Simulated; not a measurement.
# E(q) of CoH (Fm-3m)

Geometry: a structure from the Materials Project; nothing is relaxed.

Settings: PBE, 12×12×12 k mesh, Fermi–Dirac smearing of 0.05 eV. PAW means the program on its default frozen-core files. Site moments are integrated in spheres about the atoms.

The reference run was typed so:

```yaml
crystal:
  lattice:
    - [0.0, 1.84296171, 1.84296171]
    - [1.84296171, 0.0, 1.84296171]
    - [1.84296171, 1.84296171, 0.0]
  atoms:
    - { symbol: Co, position: [0.0, 0.0, 0.0], spin: 1.2, spin_axis: [1.0, 0.0, 0.0] }
    - { symbol: H, position: [0.5, 0.5, 0.5] }
magnetization:
  noncollinear: true
  spin_spiral: { q: [0.0, 0.0, 0.0] }
kpoints:
  mp_grid: { grid: [12, 12, 12] }
scf:
  occupations: { method: fermi_dirac, width: 0.05 }
  lower_state_search: "off"
hamiltonian:
  xc: pbe
  pseudopotentials: { kind: paw }
output:
  eigenvalues: false
```

Command: `dft run input.yaml --threads 2 --pin off --max-ram 5120MiB --backend cpu --events-out ev --progress --plain --runs-dir out`

The input for «spiral at 1 of the way from Γ to L» by PAW differs from it in these lines, output keys apart:

```diff
-  spin_spiral: { q: [0.0, 0.0, 0.0] }
+  spin_spiral: { q: [0.5, 0.5, 0.5] }
```

Flat spirals without spin–orbit coupling: moments start in the xy plane and turn about z by q·R from cell to cell, and their directions inside a cell are free. q runs from Γ to L = (0.500, 0.500, 0.500) in reciprocal cell vectors. Energies count from each method's run at q = 0. Each q is a vector of the k mesh, and the mesh is shifted by q/2 where needed, so that both spin components are sampled on the same points as at q = 0. In the program a GGA is taken by the program's default for non-collinear spins.

```tsv
fraction of Γ–L	q (1/Å)	ΔF PAW (meV/cell)	largest moment, PAW (μB)
0.000	0.000	0.0	1.16
0.167	0.246	+10.1	1.16
0.333	0.492	?	1.12
0.500	0.738	+68.1	?
0.667	0.984	+97.2	0.95
0.833	1.230	+113.5	0.81
1.000	1.476	+118.2	0.75
```

Give the missing entry: row "0.333", column "ΔF PAW (meV/cell)".

+36.5.

Fill in "largest moment, PAW (μB)" for the row "0.500".

1.06.

q = 0 is the lowest point of the line, so the state at q = 0 is stable against these spirals.

A further pair of PAW runs: spiral at 0.5 of the way from Γ to L, locally collinear functional, against the same at q = 0. What is the energy difference?

+68.3 meV/cell, with a largest moment of 1.05 μB.

The runs typed with the search for lower states off end where their start leads. The magnetic state is the one that this cell and start allow. It needn't be the compound's measured order, which may need a larger cell or be absent.

Run times: 9 timed runs behind this (inputs of 2 atoms) needed 6.3 to 26 s of wall time each (median 17 s), on 2 threads of Arm Neoverse V1. The hosts were shared with other jobs. The program was a development build.
